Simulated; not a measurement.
Level of theory: DFT PBE, scalar-relativistic, plane waves, PAW. All cells share a 420 eV cutoff and Γ-centred k meshes spaced at most about 0.3 Å⁻¹ (about 0.25 or finer for metals, 2π included). No spin polarisation in the final relaxations.

Temperature and zero-point effects are left out. Lower structures may exist.

Task: Which of these relaxed structures of SnSeS is the lowest in energy?
A.

```xyz
3
Lattice="4.0247 0.0000 0.0000 0.0000 4.0247 0.0000 0.0000 0.0000 5.0024" Properties=species:S:1:pos:R:3 pbc="T T T"
Sn    0.0000    0.0000    2.5012
Se    2.0124    2.0124    2.5012
S     0.0000    0.0000    0.0000
```

B.

```xyz
3
Lattice="3.9423 0.0000 0.0000 0.0000 1.9105 6.7250 0.0000 -1.9105 6.7250" Properties=species:S:1:pos:R:3 pbc="T T T"
Sn    1.9712    0.0000   12.6654
Se    0.0000    0.0000    0.8664
S     1.9712    0.0000    4.4028
```

C.

```xyz
3
Lattice="3.7881 0.0000 0.0000 -1.8940 3.2806 0.0000 0.0000 0.0000 6.9102" Properties=species:S:1:pos:R:3 pbc="T T T"
Sn    0.0000    2.1870    0.0501
Se    0.0000    0.0000    5.3491
S     1.8940    1.0935    1.5110
```

D.

```xyz
3
Lattice="4.5823 0.0000 0.0000 -2.2912 3.9684 0.0000 0.0000 0.0000 5.2630" Properties=species:S:1:pos:R:3 pbc="T T T"
Sn    0.0000    0.0000    2.6315
Se    0.0000    0.0000    0.0000
S     0.0000    2.6456    2.6315
```

Result: C. It has space group P3m1 (No. 156); the next, B, with space group Amm2 (No. 38), lies 59 meV/atom higher. Counting S or Se atoms around Sn (for each partner element, those within 1.25 times its shortest distance or 1.15 times the sum of covalent radii, where it is the nearest in units of that sum or under 1.3), the lowest has Sn 6 and the next has Sn 4.

Weakly bound directions are ill-defined at this level, which has no dispersion term (P3m1, Amm2), and this can change margins and order among such cells. A magnetic state wasn't ruled out in cells without spin, among them P-6m2. The P3m1 cell at 28.6 Å³/atom was relaxed from a Materials Project cell. Cells relaxed within their symmetry can be saddle points. The Amm2 cell of SnSeS came from shaking the P-6m2 one. Some structure types and database cells were kept out of the candidates from the start, so a known form may be missing.

Time and hardware: 4 of the runs behind this (PBE cell relaxation; inputs of 3 atoms) took 13 s to 2.7 min of wall time each, on one thread of Intel Xeon 6975P-C (Granite Rapids). Launch command: `dft run input.yaml --threads 1 --pin off --max-ram 2560MiB --backend cpu --events-out ev --progress --plain --runs-dir out`. The hosts were shared, so the times are rough. The program was a development build.
